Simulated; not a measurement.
TaCuN2:

```
CELL_PARAMETERS angstrom
1.56800 0.90529 5.81267
-1.56800 0.90529 5.81267
0.00000 -1.81057 5.81267
ATOMIC_POSITIONS crystal
Ta 0.50000 0.50000 0.50000
Cu 0.00000 0.00000 0.00000
N 0.88100 0.88100 0.88100
N 0.11900 0.11900 0.11900
```

Program: an electronic-structure code. Alike in all runs: task band structure; potentials or basis all-electron LAPW, scalar-relativistic; no spin polarisation; cell as given; k mesh 10 × 10 × 10; smearing fermi-dirac 0.05 eV; basis error allowed 0.002 eV/atom.

Task: Order these runs on this cell by their pressure, lowest first.
A. level LDA; cutoff (eV) 415
B. level PBEsol; cutoff (eV) 414
C. level r2SCAN; cutoff (eV) 415

Result: A (12.3 GPa), B (17.3 GPa), C (20.7 GPa).

Cost: 3 timed runs behind this (inputs of 4 atoms) needed 67 to 81 s of wall time each, on 2 threads of Arm Neoverse V2. The hosts were shared with other jobs. The program was a development build.
